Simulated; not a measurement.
Runs of the program on MoN2. It takes space group C2/m (No. 12, monoclinic). The conventional cell has a = 10.729 Å, b = 3.738 Å, c = 4.185 Å, α = 90.00°, β = 112.27°, γ = 90.00°. Mo (site symmetry m) is surrounded by 4 N at 1.84 to 2.01 Å. Around N (site symmetry m) lie 2 Mo at 1.84 to 2.01 Å. N (site symmetry m) has 3 Mo at 1.97 to 2.16 Å as nearest neighbours. The cell comes from a database or a generator and needn't be the stable form of this composition.

```tsv
task	level	U	cell	cutoff (eV)	hubbard projectors	double counting	points for each segment of the path	gap on the mesh (eV)	pressure (GPa)	relaxed volume (Å³/atom)	largest force (eV/Å)
projected density of states	PBEsol+U	Mo d U = 1 eV	as given	420	ortho-atomic (the default)	fll (the default)	-	none	-9.6	-	0.56
band structure	r2SCAN	-	as given	500	-	-	14	none	(b)	-	0.79
projected density of states	PBEsol+U	Mo d U = 5 eV	as given	420	ortho-atomic (the default)	fll (the default)	-	none	-8.9	-	0.60
projected density of states	PBEsol+U	Mo d U = 4 eV	as given	420	ortho-atomic (the default)	fll (the default)	-	none	-9.1	-	0.59
relaxation of cell and atoms	r2SCAN	-	relaxed	500	-	-	-	none	0.0	12.51	0.01
band structure	PBE	-	as given	420	-	-	14	none	-4.0	-	0.42
projected density of states	PBEsol+U	Mo d U = 3 eV	as given	420	ortho-atomic (the default)	fll (the default)	-	none	-9.3	-	0.58
relaxation of cell and atoms	revPBE	-	relaxed	420	-	-	-	none	0.0	13.03	-
projected density of states	PBEsol	-	as given	420	-	-	-	none	-9.6	-	(a)
relaxation of cell and atoms	PBEsol	-	relaxed	420	-	-	-	none	0.0	11.55	-
projected density of states	PBEsol+U	Mo d U = 6 eV	as given	420	ortho-atomic (the default)	fll (the default)	-	none	-8.6	-	0.61
relaxation of cell and atoms	BLYP	-	relaxed	420	-	-	-	none	0.0	13.30	-
```

Alike in all rows: potentials or basis built-in PAW; no spin polarisation; k mesh 8 × 8 × 7; smearing fermi-dirac 0.05 eV.

**Question.** Estimate the missing entries.

**Answer.** (a) 0.55; (b) -8.1.

Caveats: the PAW data sets come from PBE, with cores solved anew for the run's functional, which leaves a small shift of forces and pressure (some runs); U without spin polarisation on a metal has little footing (some runs); the plane-wave basis is chosen anew once the cell has moved, so the energies of steps on either side of that aren't comparable (some runs); the potentials were made for another functional, which shifts forces and pressure (some runs).

A k mesh can miss the band edges, and the runs leave out spin-orbit coupling on Mo.

A gap of «none» marks a metal or a gap under the smearing width.

Not every run made on this cell is shown here.

Cost: 12 timed runs behind this (inputs of 6 atoms) took 16 s to 2 min of wall time each (median 45 s), on 2 threads of various AMD EPYC, Arm Neoverse and Intel Xeon processors. For example: PBE band structure, 16 s; r2SCAN band structure, 31 s; revPBE cell relaxation, 48 s; BLYP cell relaxation, 51 s; r2SCAN cell relaxation, 85 s; PBEsol cell relaxation, 2 min. Launch command: `dft run input.yaml --threads 2 --pin off --max-ram 5632MiB --backend cpu --events-out ev --progress --plain --runs-dir out`. The times give a sense of scale, and aren't a controlled comparison. The hosts were shared with other jobs. The program was a development build.
